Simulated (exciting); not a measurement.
# GdTl (Pm-3m) in exciting: reference runs

Reference runs on GdTl: the cell as given.

Everything below comes from runs of exciting sodium. Logs are shortened: lines on timing, memory, paths and dates and some standing lists are left out, and cuts for length are marked.

## (1) Starting point

The structure is cubic, space group Pm-3m (No. 221). The conventional cell has a = 3.814 Å, b = 3.814 Å, c = 3.814 Å, α = 90.00°, β = 90.00°, γ = 90.00°. Tl (site symmetry m-3m) has 8 Gd at 3.30 Å as nearest neighbours. Gd (site symmetry m-3m) has 8 Tl at 3.30 Å as nearest neighbours.

The cell comes from a database or a generator and needn't be the stable form of this composition.

## (2) Single point, PBEsol, collinear spin, ferromagnetic start

The input, input.xml:

```xml
<input>
  <title>GdTl</title>
  <structure speciespath="./" tshift="false">
    <crystal scale="1">
      <basevect>7.206593125000 0.000000000000 0.000000000000</basevect>
      <basevect>0.000000000000 7.206593125000 0.000000000000</basevect>
      <basevect>0.000000000000 0.000000000000 7.206593125000</basevect>
    </crystal>
    <species speciesfile="Tl.xml" rmt="2.3">
      <atom coord="0.500000000000 0.500000000000 0.500000000000" bfcmt="0 0 0"/>
    </species>
    <species speciesfile="Gd.xml" rmt="2.3">
      <atom coord="0.000000000000 0.000000000000 0.000000000000" bfcmt="0 0 -8"/>
    </species>
  </structure>
  <groundstate do="fromscratch" ngridk="7 7 7" rgkmax="9.5" gmaxvr="14" lmaxapw="10" lmaxmat="10" lmaxvr="8" xctype="GGA_PBE_SOL" stype="Fermi Dirac" swidth="0.00183747" nempty="26" ValenceRelativity="iora*" epsengy="1e-05" epspot="1e-05" maxscl="90" tforce="true" outputlevel="normal">
    <spin reducebf="0.5"/>
  </groundstate>
</input>
```

Potentials or basis: all-electron LAPW+lo, shipped species files, valence relativity iora*.

Command:

```sh
$ OMP_NUM_THREADS=1 exciting_smp
```

INFO.OUT:

```text
================================================================================
EXCITING SODIUM started
[... 10 lines left out ...]

 Lattice vectors (cartesian) :
      7.2065931250      0.0000000000      0.0000000000
      0.0000000000      7.2065931250      0.0000000000
      0.0000000000      0.0000000000      7.2065931250

 Reciprocal lattice vectors (cartesian) :
      0.8718662478      0.0000000000      0.0000000000
      0.0000000000      0.8718662478      0.0000000000
      0.0000000000      0.0000000000      0.8718662478

 Unit cell volume                           :     374.2743020234
 Brillouin zone volume                      :       0.6627497857

 Species :    1 (Tl)
     parameters loaded from                 :    Tl.xml
     name                                   :    thallium
     nuclear charge                         :     -81.00000000
     electronic charge                      :      81.00000000
     atomic mass                            :  372567.96410000
     muffin-tin radius                      :       2.30000000
     # of radial points in muffin-tin       :     450

     atomic positions (lattice) :
       1 :   0.50000000  0.50000000  0.50000000

     magnetic fields (cartesian) :
       1 :   0.00000000  0.00000000  0.00000000

 Species :    2 (Gd)
     parameters loaded from                 :    Gd.xml
     name                                   :    gadolinium
     nuclear charge                         :     -64.00000000
     electronic charge                      :      64.00000000
     atomic mass                            :  286649.21430000
     muffin-tin radius                      :       2.30000000
     # of radial points in muffin-tin       :     450

     atomic positions (lattice) :
       1 :   0.00000000  0.00000000  0.00000000

     magnetic fields (cartesian) :
       1 :   0.00000000  0.00000000 -8.00000000

 Total number of atoms per unit cell        :       2

 Spin treatment                             :    spin-polarised
 Global magnetic field (cartesian) :        0.00000000   0.00000000   0.00000000
 collinear magnetisation in z-direction

 Number of Bravais lattice symmetries       :      48
 Number of crystal symmetries               :      48

 k-point grid                               :       7    7    7
 Total number of k-points                   :      20
 k-point set is reduced with crystal symmetries

 R^MT_min * |G+k|_max (rgkmax)              :       9.50000000
 Species with R^MT_min                      :       1 (Tl)
 Maximum |G+k| for APW functions            :       4.13043478
 Maximum |G| for potential and density      :      14.00000000

 G-vector grid sizes                        :      36    36    36
 Total number of G-vectors                  :   17269

 Maximum angular momentum used for
     APW functions                          :      10
     computing H and O matrix elements      :      10
     potential and density                  :       8
     inner part of muffin-tin               :       2

 Total nuclear charge                       :    -145.00000000
 Total electronic charge                    :     145.00000000
 Total core charge                          :     108.00000000
 Total valence charge                       :      37.00000000

 Number of empty states                     :      26
 Total number of valence states             :      90

 Maximum Hamiltonian size                   :     498
 Maximum number of plane-waves              :     461
 Total number of local-orbitals             :      37

 Exchange-correlation type                  :      22
     PBEsol, Phys. Rev. Lett. 100, 136406 (2008)
     Generalised gradient approximation (GGA)

[... 20 lines left out ...]
+ SCF iteration number :    1                                                  +
++++++++++++++++++++++++++++++++++++++++++++++++++++++++++++++++++++++++++++++++
 Total energy                               :    -31691.77819654
 _______________________________________________________________
 Fermi energy                               :         0.23980384
 Kinetic energy                             :     35718.01399221
 Coulomb energy                             :    -66782.84577436
 Exchange energy                            :      -617.17868910
 Correlation energy                         :        -9.76772529
 No external B-field energy in total energy

 DOS at Fermi energy (states/Ha/cell)       :       853.23537142

 Electron charges :
     core                                   :       108.00000000
     core leakage                           :         0.00100714
     valence                                :        37.00000000
     interstitial                           :         3.54330306
     charge in muffin-tin spheres :
                  atom     1    Tl          :        77.88259417
                  atom     2    Gd          :        63.57410278
     total charge in muffin-tins            :       141.45669694
     total charge                           :       145.00000000
[... 338 lines left out ...]
 Moments :
     interstitial                           :         0.36654106
     moment in muffin-tin spheres :
                  atom     1    Tl          :        -0.01296505
                  atom     2    Gd          :         6.84697265
     total moment in muffin-tins            :         6.83400760
     total moment                           :         7.20054866

 RMS change in effective potential (target) :  0.121631E-02  ( 0.100000E-04)
 Absolute change in total energy   (target) :   3.97037      ( 0.100000E-04)
 Charge distance                   (target) :  0.103831E-02  ( 0.100000E-04)
 Abs. change in max-nonIBS-force   (target) :   0.00000      ( 0.500000E-04)

++++++++++++++++++++++++++++++++++++++++++++++++++++++++++++++++++++++++++++++++
[... 8 further cycles ...]
+ SCF iteration number :   19                                                  +
++++++++++++++++++++++++++++++++++++++++++++++++++++++++++++++++++++++++++++++++
 Total energy                               :    -31559.82837173
 _______________________________________________________________
 Fermi energy                               :         0.33141987
 Kinetic energy                             :     35801.75684810
 Coulomb energy                             :    -66738.59871548
 Exchange energy                            :      -613.29816542
 Correlation energy                         :        -9.68833893
 No external B-field energy in total energy

 DOS at Fermi energy (states/Ha/cell)       :        71.51976594

 Electron charges :
     core                                   :       108.00000000
     core leakage                           :         0.00098134
     valence                                :        37.00000000
     interstitial                           :         5.60714778
     charge in muffin-tin spheres :
                  atom     1    Tl          :        78.41639239
                  atom     2    Gd          :        60.97645982
     total charge in muffin-tins            :       139.39285222
     total charge                           :       145.00000000
[... 343 lines left out ...]
 Moments :
     interstitial                           :         0.36853259
     moment in muffin-tin spheres :
                  atom     1    Tl          :        -0.01287789
                  atom     2    Gd          :         6.84463964
     total moment in muffin-tins            :         6.83176175
     total moment                           :         7.20029434

 RMS change in effective potential (target) :  0.182640E-08  ( 0.100000E-04)
 Absolute change in total energy   (target) :  0.114862E-06  ( 0.100000E-04)
 Charge distance                   (target) :  0.209689E-09  ( 0.100000E-04)
 Abs. change in max-nonIBS-force   (target) :   0.00000      ( 0.500000E-04)

++++++++++++++++++++++++++++++++++++++++++++++++++++++++++++++++++++++++++++++++
| Convergency criteria checked for the last 2 iterations                       +
| Convergence targets achieved. Performing final SCF iteration                 +
++++++++++++++++++++++++++++++++++++++++++++++++++++++++++++++++++++++++++++++++
 Total energy                               :    -31559.82828719
 _______________________________________________________________
 Fermi energy                               :         0.33141990
 Kinetic energy                             :     35801.75689984
 Coulomb energy                             :    -66738.59868481
 Exchange energy                            :      -613.29816331
 Correlation energy                         :        -9.68833890
 No external B-field energy in total energy

 DOS at Fermi energy (states/Ha/cell)       :        71.51956132

 Electron charges :
     core                                   :       108.00000000
     core leakage                           :         0.00098134
     valence                                :        37.00000000
     interstitial                           :         5.60714871
     charge in muffin-tin spheres :
                  atom     1    Tl          :        78.41639266
                  atom     2    Gd          :        60.97645863
     total charge in muffin-tins            :       139.39285129
     total charge                           :       145.00000000

 Moments :
     interstitial                           :         0.36853259
     moment in muffin-tin spheres :
                  atom     1    Tl          :        -0.01287789
                  atom     2    Gd          :         6.84463962
     total moment in muffin-tins            :         6.83176173
     total moment                           :         7.20029432

++++++++++++++++++++++++++++++++++++++++++++++++++++++++++++++++++++++++++++++++
+ Self-consistent loop stopped                                                 +
++++++++++++++++++++++++++++++++++++++++++++++++++++++++++++++++++++++++++++++++
 STATE.OUT is written

--------------------------------------------------------------------------------
- Writing atomic positions and forces                                          -
--------------------------------------------------------------------------------

 Atomic positions (lattice) :
 atom     1  Tl  :     0.50000000    0.50000000    0.50000000
 atom     2  Gd  :     0.00000000    0.00000000    0.00000000

 Total atomic forces including IBS (cartesian) :
 atom     1  Tl  :    -0.00000000    0.00000000    0.00000000
 atom     2  Gd  :     0.00000000   -0.00000000    0.00000000

 Atomic force components including IBS (cartesian) :
 atom     1  Tl  :    -0.00000000    0.00000000    0.00000000   HF force
                 :    -0.00000000    0.00000000    0.00000000   core correction
                 :    -0.00000000    0.00000000    0.00000000   IBS correction
 atom     2  Gd  :     0.00000000    0.00000000    0.00000000   HF force
                 :     0.00000000   -0.00000000    0.00000000   core correction
                 :     0.00000000   -0.00000000    0.00000000   IBS correction

********************************************************************************
[... 7 lines left out ...]
| EXCITING SODIUM stopped                                                      =
================================================================================
```

Wall time 5.8 min (1 thread of Arm Neoverse V1, shared host); peak memory 0.18 GiB.

Results:

```
Free energy                                       : -858786.7005 eV
Band gap on the k mesh                            : none (metal or under the smearing width)
Net moment                                        : 7.20 μB per cell
Site moments                                      : Tl -0.01; Gd +6.84 μB
All electrons inside the program's atomic spheres : Tl 78.42; Gd 60.98 (radii Tl 2.3, Gd 2.3 bohr)
```

Caveat: the log's total energy holds no entropy term; the free energy is that total less TS from the occupations; without U or exact exchange the f levels are misplaced, which can shift volumes. The state reached can hang on the start; a lower one may exist.
